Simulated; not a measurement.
**Zr2H2Pd: the effect of functional**

The system is Zr2H2Pd.

```xyz
5
Lattice="-1.5947 1.5947 6.4227 1.5947 -1.5947 6.4227 1.5947 1.5947 -6.4227" Properties=species:S:1:pos:R:3 pbc="T T T"
Pd    0.0000    0.0000    0.0000
Zr    0.0000    0.0000    4.5811
Zr    0.0000    0.0000    8.2642
H     1.5947    0.0000    3.2113
H     0.0000    1.5947    3.2113
```

The cell comes from a database or a generator and needn't be the stable form of this composition.

Alike in all runs:

| Quantity | Value |
| --- | --- |
| Program | unnamed code |
| Task | band structure |
| Potentials or basis | built-in PAW |
| k mesh | 12 × 12 × 12 |
| Occupations | fermi-dirac, width 0.05 eV |
| Spin | no spin polarisation |

```tsv
functional	cutoff	pressure (GPa)	largest force (eV/Å)
LDA	420 eV (not typed: the program's choice for these potentials)	?	?
PBEsol	420 eV (not typed: the program's choice for these potentials)	-5.7	0.06
r2SCAN	500 eV (not typed: the program's choice for these potentials)	-2.1	0.01
```

**Question.** What does the run with functional LDA give?

**Answer.** Pressure -8.9 GPa; largest force 0.16 eV/Å.

Caveats: the PAW data sets come from PBE, with cores solved anew for the run's functional, which leaves a small shift of forces and pressure.

Wall-clock times with 5 atoms in the input: PBEsol band structure, 15 s; LDA band structure, 18 s; r2SCAN band structure, 34 s. They ran on 2 threads of Arm Neoverse V1. Each time covers all that its run computed. The hosts were shared with other jobs. The program was a development build.
